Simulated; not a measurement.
Predict the output of the script below (unnamed code's Python interface).

Input file `gabo3.xyz`:
```text
10
Lattice="2.28295 1.3180618 4.72546667 -2.28295 1.3180618 4.72546667 0.0 -2.63612359 4.72546667" Properties=species:S:1:pos:R:3 pbc="T T T"
Ga    0.00000000    0.00000000    0.00000000
Ga    0.00000000   -0.00000000    7.08820000
B     0.00000000   -0.00000000    3.54410000
B     0.00000000   -0.00000000   10.63230000
O     0.68947373   -1.44192006    8.26956667
O     0.90400254    1.31806180    8.26956667
O    -1.59347627    0.12385827    8.26956667
O    -0.68947373    1.44192006    5.90683333
O    -0.90400254   -1.31806180    5.90683333
O     1.59347627   -0.12385827    5.90683333
```

`gabo3.py`:
```python
# -*- coding: utf-8 -*-
import warnings

import dft as az
from ase.data import atomic_numbers
import numpy as np
import spglib


def main():
    warnings.simplefilter("ignore", az.DeckWarning)

    xtal = az.Crystal.from_extxyz("gabo3.xyz")

    path = [
        ("H_0", (0.5, -0.21853, 0.21853)),
        ("L", (0.5, 0.0, 0.0)),
        ("G", (0.0, 0.0, 0.0)),
        ("S_0", (0.35927, -0.35927, 0.0)),
    ]
    calculation = (
        xtal.calculation()
        .kpoints(5, 5, 5, center="gamma")
        .occupations(az.OccupationsMethod.METHFESSEL_PAXTON, width=0.01)
        .functional("pbe")
        .band_structure([point for _, point in path], intervals=8)
        .scf(extra_bands=8)
    )
    out = calculation.run(threads=1)
    report = out.report

    for key in ("converged", "n_iterations", "n_electrons", "n_kpoints", "n_pw", "n_symmetry_ops", "free_energy_ev", "fermi_energy_ev"):
        print(f"{key:18s} {report[key]}")

    spg_cell = (out.lattice.cell_ang, [s.position_frac for s in out.lattice.sites], [atomic_numbers[s.symbol] for s in out.lattice.sites])
    found = spglib.get_symmetry_dataset(spg_cell, symprec=1e-3)
    print(found.international, found.number, "point group", found.pointgroup)
    for site, letter, group in zip(out.lattice.sites, found.wyckoffs, found.site_symmetry_symbols):
        print(f"  {site.symbol:2s} Wyckoff {letter}  site symmetry {group}")

    bands = out.band_structure()
    fermi = bands.fermi_energy_ev
    for spin, channel in enumerate(bands.channels):
        levels = channel.eigenvalues_ev - fermi
        crossing = [b for b in range(levels.shape[1]) if levels[:, b].min() < 0 < levels[:, b].max()]
        print(f"channel {spin}: bands that cross the Fermi level on this path:", [b + 1 for b in crossing] or "none")
        shown = crossing or sorted(np.argsort(np.abs(levels).min(axis=0))[:2])
        for k, row in zip(bands.kpoints_frac, levels[:, shown]):
            print(f"{k[0]:7.3f} {k[1]:7.3f} {k[2]:7.3f}  ", " ".join(f"{e:8.3f}" for e in row))


if __name__ == "__main__":
    main()
```

```console
$ python gabo3.py
converged          True
n_iterations       6
n_electrons        68.0
n_kpoints          19
n_pw               1659
n_symmetry_ops     12
free_energy_ev     -11288.502325024174
fermi_energy_ev    10.014242219726658
R-3c 167 point group -3m
  Ga Wyckoff b  site symmetry -3.
  Ga Wyckoff b  site symmetry -3.
  B  Wyckoff a  site symmetry 32
  B  Wyckoff a  site symmetry 32
  O  Wyckoff e  site symmetry .2
  O  Wyckoff e  site symmetry .2
  O  Wyckoff e  site symmetry .2
  O  Wyckoff e  site symmetry .2
  O  Wyckoff e  site symmetry .2
  O  Wyckoff e  site symmetry .2
channel 0: bands that cross the Fermi level on this path: none
  0.500  -0.219   0.219     -2.427    4.503
  0.500  -0.191   0.191     -2.350    4.473
  0.500  -0.164   0.164     -2.306    4.392
  0.500  -0.137   0.137     -2.291    4.287
  0.500  -0.109   0.109     -2.295    4.178
  0.500  -0.082   0.082     -2.306    4.080
  0.500  -0.055   0.055     -2.319    4.003
  0.500  -0.027   0.027     -2.328    3.954
  0.500  -0.000   0.000     -2.331    3.937
  0.437  -0.000   0.000     -2.322    3.929
  0.375  -0.000   0.000     -2.311    3.858
  0.312  -0.000   0.000     -2.289    3.601
  0.250  -0.000   0.000     -2.259    3.222
  0.187  -0.000   0.000     -2.227    2.834
  0.125  -0.000   0.000     -2.200    2.497
  0.063  -0.000  -0.000     -2.183    2.262
  0.000   0.000   0.000     -2.176    2.176
  0.045  -0.045   0.000     -2.192    2.305
  0.090  -0.090   0.000     -2.235    2.640
  0.135  -0.135   0.000     -2.295    3.078
  0.180  -0.180   0.000     -2.326    3.522
  0.225  -0.225   0.000     -2.254    3.906
  0.269  -0.269   0.000     -2.196    4.146
  0.314  -0.314   0.000     -2.216    4.233
  0.359  -0.359   0.000     -2.256    4.374
```

Caveats:
- Total energies depend on the potentials; only differences at equal settings carry meaning. A total without «per atom» is that of the cell as typed.
- Only differences from the Fermi energy are physical; the zero of the scale is a convention.
- In a crystal with a gap the Fermi level's place inside it depends on smearing and mesh.
- The structure is a deposited one; some such entries were measured under pressure or heat, so a shift against it needn't be the functional's error alone.
- Levels are Kohn-Sham eigenvalues on this mesh, without spin-orbit coupling.
- It ran for 5.2 s on 1 thread of AMD EPYC 7R13 Processor (Zen 3) (shared host), peak memory 0.46 GiB.

(A comment or docstring line of the script was reworded after the run, the code is as it ran; lines on the test bed's own set-up are left out of the output.)
